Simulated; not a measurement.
ScAs: the change of pressure with volume per atom

Results calculated with an electronic-structure code, not measured. Periodic Kohn-Sham DFT of a crystal at fixed atoms; pressure and stress are positive in compression; the energy is the free energy less that of spherical unpolarised free atoms; site moments are those in the method's own spheres, positive along +z.

Cell of the first row (space group Fm-3m, No. 225):
```
ScAs
1.0
      0.0000     2.6880     2.6880
      2.6880     0.0000     2.6880
      2.6880     2.6880     0.0000
Sc As
1 1
Direct
  0.00000 0.00000 0.00000
  0.50000 0.50000 0.50000
```

Settings of every row: method frozen-core PAW; functional PBE; relativity scalar; k mesh 10x10x10; filling fermi-dirac; smearing width 0.03 eV; wave cutoff 420 eV; paw set soft_2.

Atom start moment: 0 on all atoms.

| row | volume per atom (Å³) | pressure (GPa) |
| --- | --- | --- |
| 1 | 19.421 | 5.678 |
| 2 | 20.03 | ? |
| 3 | 20.65 | -0.164 |
| 4 | 21.269 | -2.518 |
| 5 | 21.889 | -4.545 |

Question: what pressure should row 2 give?

Worked fit of pressure. Take u = (V_r/V)^(2/3) − 1 with V_r = 20.959 Å³ an atom, which is twice the finite (Eulerian) strain; such expansions in the strain, on which the Birch-Murnaghan equation of state is built, carry the rest volume and the bulk modulus. The shown rows have u = 0.05212, 0.00995, -0.00974, -0.02853. Least squares give pressure = −1.3833 + 119.539 × u + 305.85 × u² GPa; a straight line predicts inner rows, each left out in turn, worse (root mean square 0.3 against 0.0012 GPa). The rows lie off it by 0.000, 0.000, 0.001, 0.000. The pressure vanishes at u = 0.0112, or V = 20.61 Å³ an atom, and there the bulk modulus at fixed shape and fractions is B = −V dP/dV = (2/3)(1 + u) dP/du = 85.2 GPa. The withheld row has u = 0.03069, so the fit gives −1.3833 + 119.539 × (0.03069) + 305.85 × (0.03069)² = 2.573 GPa.

The calculation gave 2.565 GPa. The fit lies 0.008 GPa (0.078 % of the column's range) above it; its largest miss of a shown row is 0.001 GPa.

Run times: 5 timed runs behind this (inputs of 2 atoms) took 3.4 to 15 s of wall time each (median 4.1 s), on one thread (processor not recorded). Launch command: `dft run input.yaml --threads 1 --pin off --max-ram 2048MiB --backend cpu --events-out ev --progress --plain --runs-dir out`. The program was a development build.
